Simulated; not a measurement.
**B₄C — electric field gradients**

The cell is a Materials Project structure (computed, not necessarily an observed phase), its atoms then relaxed with PBE in this cell.

```xyz
15
Lattice="2.8168 1.6263 4.0258 -2.8168 1.6263 4.0258 0.0000 -3.2525 4.0258" Properties=species:S:1:pos:R:3 pbc="T T T"
B    -1.4018   -0.8093    7.7358
B     0.0000    1.6186    7.7358
B     1.4018   -0.8093    7.7358
B     1.4018    0.8093    4.3416
B     0.0000   -1.6186    4.3416
B    -1.4018    0.8093    4.3416
B    -0.9119   -0.5265   10.7018
B     0.0000    1.0529   10.7018
B     0.9119   -0.5265   10.7018
B     0.9119    0.5265    1.3757
B     0.0000   -1.0529    1.3757
B    -0.9119    0.5265    1.3757
C     0.0000    0.0000    7.3705
C     0.0000    0.0000    4.7069
C     0.0000    0.0000    6.0387
```

Atoms are numbered from 1 in the order listed; like atoms form one site, named after its first atom.

All values are calculated (DFT, PBE, plane waves and PAW, scalar-relativistic, 420 eV cutoff, Γ-centred 7×7×7 k-points, Fermi–Dirac smearing 0.05 eV), not measured.

Conventions: |V_zz| ≥ |V_yy| ≥ |V_xx|, η = (V_xx − V_yy)/V_zz, C_Q = eQV_zz/h. Directions are in the Cartesian axes of the cell vectors above, for the atom listed; none is given where the gradient is under 0.02 or η is above 0.95.

| site | first atom | first shell | V_zz (10²¹ V/m²) | η | direction of V_zz (x, y, z) |
| --- | --- | --- | --- | --- | --- |
| B1 | 1 | 1 C at 1.66 Å, 5 B at 1.75–1.79 Å | 0.56 | 0.05 | 0.76 0.44 -0.48 |
| B7 | 7 | 6 B at 1.71–1.82 Å | -1.26 | 0.08 | 0.56 0.33 0.76 |
| C13 | 13 | 1 C at 1.33 Å, 3 B at 1.66 Å | -0.18 | 0.00 | 0.00 0.00 1.00 |
| C15 | 15 | 2 C at 1.33 Å, angle 180° | -7.94 | 0.00 | 0.00 0.00 1.00 |

An axis of threefold or higher order runs through C13 and C15, so V_zz lies along it and η is zero.

The relaxation (4 steps) took 38 s of wall time (38 s of CPU time) and 0.46 GiB at its peak, on 1 thread of Arm Neoverse V1 (aarch64; 8 cores open to the job, memory cap 2.5 GiB, no GPU), a shared host with a load of 0.5 a core.
